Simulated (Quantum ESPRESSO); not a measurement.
# TaP (I4_1md) in Quantum ESPRESSO: settings compared, part 2 of 2

Quantum ESPRESSO 7.5. Earlier steps stand in the parts before.

### Step 3. Band structure, LDA

pw.in reads:

```
&CONTROL
  calculation = 'scf'
  prefix = 'pwscf'
  outdir = './tmp'
  pseudo_dir = './pseudo'
  tprnfor = .true.
  tstress = .true.
  disk_io = 'low'
/
&SYSTEM
  ibrav = 0
  celldm(1) = 8
  nat = 4
  ntyp = 2
  ecutwfc = 56
  ecutrho = 448
  nbnd = 26
  occupations = 'smearing'
  smearing = 'fd'
  degauss = 0.00367493
/
&ELECTRONS
  conv_thr = 8d-10
  electron_maxstep = 120
  mixing_beta = 0.5
/
ATOMIC_SPECIES
Ta   180.9479 ta_lda_v1.uspp.F.UPF
P     30.9738 p_lda_v1.5.uspp.F.UPF
CELL_PARAMETERS alat
 -0.3927086157875   0.3927086157875   1.3465943928009
  0.3927086157875  -0.3927086157875   1.3465943928009
  0.3927086157875   0.3927086157875  -1.3465943928009
ATOMIC_POSITIONS crystal
Ta     0.7495844200    0.7495844200    0.0000000000
Ta     0.4995844200    0.9995844200    0.5000000000
P      0.1664175700    0.1664175700    0.0000000000
P      0.9164175700    0.4164175700    0.5000000000
K_POINTS automatic
11 11 11 0 0 0
```

bands.in reads:

```
&CONTROL
  calculation = 'bands'
  prefix = 'pwscf'
  outdir = './tmp'
  pseudo_dir = './pseudo'
  disk_io = 'low'
  verbosity = 'high'
/
&SYSTEM
  ibrav = 0
  celldm(1) = 8
  nat = 4
  ntyp = 2
  ecutwfc = 56
  ecutrho = 448
  nbnd = 26
  occupations = 'smearing'
  smearing = 'fd'
  degauss = 0.00367493
/
&ELECTRONS
  conv_thr = 1d-08
  electron_maxstep = 120
  mixing_beta = 0.5
  diago_full_acc = .true.
  startingwfc = 'random'
/
ATOMIC_SPECIES
Ta   180.9479 ta_lda_v1.uspp.F.UPF
P     30.9738 p_lda_v1.5.uspp.F.UPF
CELL_PARAMETERS alat
 -0.3927086157875   0.3927086157875   1.3465943928009
  0.3927086157875  -0.3927086157875   1.3465943928009
  0.3927086157875   0.3927086157875  -1.3465943928009
ATOMIC_POSITIONS crystal
Ta     0.7495844200    0.7495844200    0.0000000000
Ta     0.4995844200    0.9995844200    0.5000000000
P      0.1664175700    0.1664175700    0.0000000000
P      0.9164175700    0.4164175700    0.5000000000
K_POINTS crystal
60
 0.0000000000  0.0000000000  0.0000000000 1
-0.0555555556  0.0555555556  0.0000000000 1
-0.1111111111  0.1111111111  0.0000000000 1
-0.1666666667  0.1666666667  0.0000000000 1
-0.2222222222  0.2222222222  0.0000000000 1
-0.2777777778  0.2777777778  0.0000000000 1
-0.3333333333  0.3333333333  0.0000000000 1
-0.3888888889  0.3888888889  0.0000000000 1
-0.4444444444  0.4444444444  0.0000000000 1
-0.5000000000  0.5000000000  0.0000000000 1
-0.5000000000  0.5000000000 -0.0425243085 1
-0.4618770257  0.4618770257 -0.0806472828 1
-0.4237540514  0.4237540514 -0.1187702571 1
-0.3856310771  0.3856310771 -0.1568932314 1
-0.3475081028  0.3475081028 -0.1950162057 1
-0.3093851285  0.3093851285 -0.2331391799 1
-0.2712621542  0.2712621542 -0.2712621542 1
-0.2325104179  0.2325104179 -0.2325104179 1
-0.1937586816  0.1937586816 -0.1937586816 1
-0.1550069453  0.1550069453 -0.1550069453 1
-0.1162552090  0.1162552090 -0.1162552090 1
-0.0775034726  0.0775034726 -0.0775034726 1
-0.0387517363  0.0387517363 -0.0387517363 1
 0.0000000000  0.0000000000  0.0000000000 1
 0.1250000000  0.1250000000 -0.1250000000 1
 0.2500000000  0.2500000000 -0.2500000000 1
 0.3750000000  0.3750000000 -0.3750000000 1
 0.5000000000  0.5000000000 -0.5000000000 1
 0.4618770257  0.5381229743 -0.5381229743 1
 0.4237540514  0.5762459486 -0.5762459486 1
 0.3856310771  0.6143689229 -0.6143689229 1
 0.3475081028  0.6524918972 -0.6524918972 1
 0.3093851285  0.6906148715 -0.6906148715 1
 0.2712621542  0.7287378458 -0.7287378458 1
 0.1356310771  0.6143689229 -0.6143689229 1
 0.0000000000  0.5000000000 -0.5000000000 1
-0.0312500000  0.5312500000 -0.4687500000 1
-0.0625000000  0.5625000000 -0.4375000000 1
-0.0937500000  0.5937500000 -0.4062500000 1
-0.1250000000  0.6250000000 -0.3750000000 1
-0.1562500000  0.6562500000 -0.3437500000 1
-0.1875000000  0.6875000000 -0.3125000000 1
-0.2187500000  0.7187500000 -0.2812500000 1
-0.2500000000  0.7500000000 -0.2500000000 1
-0.1037378458  0.8537378458 -0.3750000000 1
 0.0425243085  0.9574756915 -0.5000000000 1
 0.0841130077  0.9158869923 -0.5000000000 1
 0.1257017069  0.8742982931 -0.5000000000 1
 0.1672904062  0.8327095938 -0.5000000000 1
 0.2088791054  0.7911208946 -0.5000000000 1
 0.2504678046  0.7495321954 -0.5000000000 1
 0.2920565039  0.7079434961 -0.5000000000 1
 0.3336452031  0.6663547969 -0.5000000000 1
 0.3752339023  0.6247660977 -0.5000000000 1
 0.4168226015  0.5831773985 -0.5000000000 1
 0.4584113008  0.5415886992 -0.5000000000 1
 0.5000000000  0.5000000000 -0.5000000000 1
-0.5000000000  0.5000000000  0.0000000000 1
-0.3750000000  0.6250000000 -0.1250000000 1
-0.2500000000  0.7500000000 -0.2500000000 1
```

Potentials or basis: GBRV 1.5 LDA.

Started as:

```bash
OMP_NUM_THREADS=1 mpirun -n 2 pw.x -nk 2 -in pw.in > pw.out
OMP_NUM_THREADS=1 mpirun -n 2 pw.x -nk 2 -in bands.in > bands.out
```

pw.out:

```text
This program is part of the open-source Quantum ESPRESSO suite
     for quantum simulation of materials; please cite
         "P. Giannozzi et al., J. Phys.:Condens. Matter 21 395502 (2009);
         "P. Giannozzi et al., J. Phys.:Condens. Matter 29 465901 (2017);
         "P. Giannozzi et al., J. Chem. Phys. 152 154105 (2020);
     in publications or presentations arising from this work. More details at

     Message from routine setup:
     using ibrav=0 with symmetry is DISCOURAGED, use correct ibrav instead

     K-points division:     npool     =       2
     Subspace diagonalization in iterative solution of the eigenvalue problem:
     a serial algorithm will be used

     G-vector sticks info
     --------------------
     sticks:   dense  smooth     PW     G-vecs:    dense   smooth      PW
     Sum        3405    1703    539                68073    24023    4345

     Using Slab Decomposition

     bravais-lattice index     =            0
     lattice parameter (alat)  =       8.0000  a.u.
     unit-cell volume          =     425.3120 (a.u.)^3
     number of atoms/cell      =            4
     number of atomic types    =            2
     number of electrons       =        36.00
     number of Kohn-Sham states=           26
     kinetic-energy cutoff     =      56.0000  Ry
     charge density cutoff     =     448.0000  Ry
     scf convergence threshold =      8.0E-10
     mixing beta               =       0.5000
     number of iterations used =            8  plain     mixing
     Exchange-correlation=  SLA  PZ   NOGX NOGC
                           (   1   1   0   0   0   0   0)

     celldm(1)=   8.000000  celldm(2)=   0.000000  celldm(3)=   0.000000
     celldm(4)=   0.000000  celldm(5)=   0.000000  celldm(6)=   0.000000

     crystal axes: (cart. coord. in units of alat)
               a(1) = (  -0.392709   0.392709   1.346594 )
               a(2) = (   0.392709  -0.392709   1.346594 )
               a(3) = (   0.392709   0.392709  -1.346594 )

     reciprocal axes: (cart. coord. in units 2 pi/alat)
               b(1) = ( -0.000000  1.273209  0.371307 )
               b(2) = (  1.273209 -0.000000  0.371307 )
               b(3) = (  1.273209  1.273209  0.000000 )

     PseudoPot. # 1 for Ta read from file:
     ta_lda_v1.uspp.F.UPF
     Pseudo is Ultrasoft + core correction, Zval = 13.0
     Generated by new atomic code, or converted to UPF format
     Using radial grid of  921 points,  7 beta functions with:
                l(1) =   0
                l(2) =   0
                l(3) =   1
                l(4) =   1
                l(5) =   2
                l(6) =   2
                l(7) =   3
     Q(r) pseudized with  6 coefficients,  rinner =    1.300   1.300   1.300
                                                       1.300   1.300   1.300
                                                       1.300

     PseudoPot. # 2 for P  read from file:
     p_lda_v1.5.uspp.F.UPF
     Pseudo is Ultrasoft + core correction, Zval =  5.0
     Generated by new atomic code, or converted to UPF format
     Using radial grid of  903 points,  6 beta functions with:
                l(1) =   0
                l(2) =   0
                l(3) =   1
                l(4) =   1
                l(5) =   2
                l(6) =   2
     Q(r) pseudized with  8 coefficients,  rinner =    1.300   1.300   1.300
                                                       1.300   1.300

     atomic species   valence    mass     pseudopotential
     Ta               13.00   180.94790     Ta( 1.00)
     P                 5.00    30.97380     P ( 1.00)

      8 Sym. Ops. (no inversion) found ( 4 have fractional translation)

   Cartesian axes

     site n.     atom                  positions (alat units)
         1        Ta     tau(   1) = (   0.0000000   0.0000000   2.0187724  )
         2        Ta     tau(   2) = (   0.3927086  -0.0000000   1.3454752  )
         3        P      tau(   3) = (   0.0000000   0.0000000   0.4481939  )
         4        P      tau(   4) = (   0.0000000   0.3927086   1.1214911  )

     number of k points=   126  Fermi-Dirac smearing, width (Ry)=  0.0037

     Number of k-points >= 100: set verbosity='high' to print them.

     Dense  grid:    68073 G-vectors     FFT dimensions: (  80,  80,  80)

     Smooth grid:    24023 G-vectors     FFT dimensions: (  60,  60,  60)

     Initial potential from superposition of free atoms

     starting charge      35.9979, renormalised to      36.0000

     negative rho (up, down):  1.844E-01 0.000E+00
     Starting wfcs are   34 randomized atomic wfcs

     Self-consistent Calculation

     iteration #  1     ecut=    56.00 Ry     beta= 0.50
     Davidson diagonalization with overlap
     ethr =  1.00E-02,  avg # of iterations =  3.0

     Threshold (ethr) on eigenvalues was too large:
     Diagonalizing with lowered threshold

     Davidson diagonalization with overlap
     ethr =  3.07E-04,  avg # of iterations =  3.2

     negative rho (up, down):  1.894E-01 0.000E+00

     total energy              =    -315.23873026 Ry
     estimated scf accuracy    <       0.11973079 Ry

     iteration #  2     ecut=    56.00 Ry     beta= 0.50
     Davidson diagonalization with overlap
     ethr =  3.33E-04,  avg # of iterations =  2.0

     negative rho (up, down):  1.918E-01 0.000E+00

     total energy              =    -315.26606897 Ry
     estimated scf accuracy    <       0.02219912 Ry

     iteration #  3     ecut=    56.00 Ry     beta= 0.50
     Davidson diagonalization with overlap
     ethr =  6.17E-05,  avg # of iterations =  2.3

     negative rho (up, down):  1.948E-01 0.000E+00

     total energy              =    -315.26922360 Ry
     estimated scf accuracy    <       0.00201671 Ry

     iteration #  4     ecut=    56.00 Ry     beta= 0.50
     Davidson diagonalization with overlap
     ethr =  5.60E-06,  avg # of iterations =  4.3

     negative rho (up, down):  1.952E-01 0.000E+00

     total energy              =    -315.26929935 Ry
     estimated scf accuracy    <       0.00011088 Ry

     iteration #  5     ecut=    56.00 Ry     beta= 0.50
     Davidson diagonalization with overlap
     c_bands:  1 eigenvalues not converged
     ethr =  3.08E-07,  avg # of iterations =  5.3

     negative rho (up, down):  1.953E-01 0.000E+00

     total energy              =    -315.26936710 Ry
     estimated scf accuracy    <       0.00000293 Ry

     iteration #  6     ecut=    56.00 Ry     beta= 0.50
     Davidson diagonalization with overlap
     ethr =  8.13E-09,  avg # of iterations =  2.6

     negative rho (up, down):  1.953E-01 0.000E+00

     total energy              =    -315.26936768 Ry
     estimated scf accuracy    <       0.00000021 Ry

     iteration #  7     ecut=    56.00 Ry     beta= 0.50
     Davidson diagonalization with overlap
     ethr =  5.78E-10,  avg # of iterations =  4.0

     negative rho (up, down):  1.953E-01 0.000E+00

     total energy              =    -315.26936777 Ry
     estimated scf accuracy    <       0.00000007 Ry

     iteration #  8     ecut=    56.00 Ry     beta= 0.50
     Davidson diagonalization with overlap
     ethr =  2.02E-10,  avg # of iterations =  2.2

     negative rho (up, down):  1.953E-01 0.000E+00

     total energy              =    -315.26936779 Ry
     estimated scf accuracy    <          1.8E-09 Ry

     iteration #  9     ecut=    56.00 Ry     beta= 0.50
     Davidson diagonalization with overlap
     ethr =  5.09E-12,  avg # of iterations =  4.2

     negative rho (up, down):  1.953E-01 0.000E+00

     End of self-consistent calculation

     Number of k-points >= 100: set verbosity='high' to print the bands.

     the Fermi energy is    15.6518 ev

!    total energy              =    -315.26936779 Ry
     estimated scf accuracy    <          6.2E-11 Ry
     smearing contrib. (-TS)   =      -0.00030375 Ry
     internal energy E=F+TS    =    -315.26906404 Ry

     The total energy is F=E-TS. E is the sum of the following terms:
     one-electron contribution =     -39.22336803 Ry
     hartree contribution      =      37.13593339 Ry
     xc contribution           =     -96.27449147 Ry
     ewald contribution        =    -216.90713793 Ry

     convergence has been achieved in   9 iterations

     negative rho (up, down):  1.953E-01 0.000E+00

     Forces acting on atoms (cartesian axes, Ry/au):

     atom    1 type  1   force =    -0.00000000   -0.00000000   -0.00045218
     atom    2 type  1   force =     0.00000000    0.00000000   -0.00045218
     atom    3 type  2   force =     0.00000000   -0.00000000    0.00045218
     atom    4 type  2   force =    -0.00000000   -0.00000000    0.00045218

     Total force =     0.000904     Total SCF correction =     0.000001

     Computing stress (Cartesian axis) and pressure

     negative rho (up, down):  1.953E-01 0.000E+00
          total   stress  (Ry/bohr**3)                   (kbar)     P=      -77.74
  -0.00052673   0.00000000   0.00000000          -77.48        0.00        0.00
  -0.00000000  -0.00052673   0.00000000           -0.00      -77.48        0.00
   0.00000000   0.00000000  -0.00053188            0.00        0.00      -78.24

=------------------------------------------------------------------------------=
   JOB DONE.
=------------------------------------------------------------------------------=
```

What came out:

```
Free energy            : -4289.4583 eV
Pressure               : -7.8 GPa
Largest force          : 0.012 eV/Å
Band gap on the k mesh : none (metal or under the smearing width)
```

Forces in eV/Å, atoms in the order of the input:
```
Ta   0.000  0.000 -0.012
Ta   0.000  0.000 -0.012
P    0.000  0.000  0.012
P    0.000  0.000  0.012
```

Stress tensor (GPa, compression positive):
```
-7.75  0.00  0.00
 0.00 -7.75  0.00
 0.00  0.00 -7.82
```

Levels at the corners of the path, in eV from the Fermi level:
```csv
point,band 14,band 15,band 16,band 17,band 18,band 19,band 20,band 21,band 22,band 23
Γ,-2.48,-2.46,-1.96,-1.57,-1.57,1.06,1.99,2.58,3.22,3.36
X,-5.07,-3.19,-3.19,-0.94,-0.94,3.45,3.45,3.62,3.62,4.31
Y,-5.01,-3.17,-3.17,-0.97,-0.97,3.20,3.20,3.53,3.53,4.30
S,-3.44,-2.50,-2.47,-1.81,-0.12,0.08,1.94,2.51,2.99,3.36
Γ,-2.48,-2.46,-1.96,-1.57,-1.57,1.06,1.99,2.58,3.22,3.36
Z,-3.00,-2.95,-2.95,-0.82,-0.82,1.49,1.49,2.77,2.77,3.66
S1,-3.44,-2.50,-2.47,-1.81,-0.12,0.08,1.94,2.51,2.99,3.36
N,-3.47,-2.50,-2.32,-1.71,-0.25,0.14,1.52,2.55,3.02,3.68
P,-5.00,-3.23,-3.23,-0.93,-0.93,3.46,3.46,3.63,3.63,4.27
Y1,-5.01,-3.17,-3.17,-0.97,-0.97,3.20,3.20,3.53,3.53,4.30
Z,-3.00,-2.95,-2.95,-0.82,-0.82,1.49,1.49,2.77,2.77,3.66
X,-5.07,-3.19,-3.19,-0.94,-0.94,3.45,3.45,3.62,3.62,4.31
P,-5.00,-3.23,-3.23,-0.93,-0.93,3.46,3.46,3.63,3.63,4.27
```

Caveat: some levels on the path didn't converge; spin-orbit coupling is left out, which moves the levels of the heavy elements.

### Step 4. The reference run

An earlier run on the cell as given: functional PBEsol; potentials or basis GBRV 1.5 PBEsol; cutoff 762 eV; density cutoff 6095 eV; k mesh 11 × 11 × 11; occupations fermi-dirac, width 0.05 eV; no spin polarisation.

* Pressure: -4.2 GPa
* Largest force: 0.013 eV/Å
* Band gap on the k mesh: none (metal or under the smearing width)

### Step 5. Overview

| task | level | potentials or basis | form of the LDA correlation | gap on the mesh (eV) | pressure (GPa) | largest force (eV/Å) |
| --- | --- | --- | --- | --- | --- | --- |
| band structure | PBEsol | GBRV 1.5 PBEsol | - | none | -4.2 | 0.01 |
| band structure | LDA | GBRV 1.5 LDA | PZ81 | none | -7.8 | 0.01 |
| single point | PBEsol | GBRV 1.5 PBEsol | - | none | -4.2 | 0.01 |

Alike in all rows: no spin polarisation; cell as given; k mesh 11 × 11 × 11; cutoff (eV) 762; smearing fermi-dirac 0.05 eV.

Caveats: spin-orbit coupling is left out, which moves the levels of the heavy elements (some runs); some levels on the path didn't converge (some runs).

Absolute energies hang on the potentials; compare differences alone.
